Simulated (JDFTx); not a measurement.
MgSe under changes of volume

One of the cells (26.170 Å³/atom); the others are scaled copies at fixed shape and fractional positions:

```
CELL_PARAMETERS angstrom
0.00000 2.96893 2.96893
2.96893 0.00000 2.96893
2.96893 2.96893 0.00000
ATOMIC_POSITIONS crystal
Se 0.75000 0.75000 0.75000
Mg 0.00000 0.00000 0.00000
```

The cell comes from a database or a generator and needn't be the stable form of this composition.

- Program: JDFTx 1.7.0 (patched build)
- Functional: PBEsol
- Potentials or basis: PseudoDojo-SR-PBEsol-0.4.1-standard with smoothed tails
- Cutoff: 1170 eV
- Density cutoff: 9361 eV
- k mesh: 8 × 8 × 8
- Occupations: fermi-dirac, width 0.05 eV
- Spin: no spin polarisation

```csv
volume (Å³/atom),energy over the lowest point (meV/atom),pressure (GPa),gap on the mesh (eV)
24.600,?,?,?
25.123,6.68,2.1,2.69
25.646,1.62,1.0,2.60
26.170,0.00,0.0,2.51
26.693,1.49,-0.9,2.43
27.216,5.79,-1.7,2.35
27.740,12.63,-2.5,2.27
```

**Question.** What does the run at 24.600 Å³/atom give?

**Answer.** Energy over the lowest point 15.54 meV/atom; pressure 3.3 GPa; gap on the mesh 2.78 eV.

Worked out: A Birch-Murnaghan fit of order 3 (a polynomial in V^(-2/3)) to the other rows has its minimum at 26.17 Å³/atom with B0 = V·E''(V) = 48 GPa and B' = 4.1. It gives 15.56 meV/atom at 24.600 Å³/atom, against the run's 15.54, and -dE/dV = 3.3 GPa, against 3.3. A straight line through the other rows of the gap, of slope -4.23 eV per unit of ln V (its deformation potential), extrapolates to 2.78 eV, against the run's 2.78.

Energies are extrapolated to zero smearing.

Spin-orbit coupling on Se is left out.

Cost: 7 timed runs behind this (PBEsol equation of state; inputs of 2 atoms) needed 2 to 2.1 min of wall time each (median 2 min), on one thread of Arm Neoverse V1. Launch command: `jdftx -c 1 -i MgSe.in -o MgSe.out`. The hosts were shared with other jobs, which can slow a run.
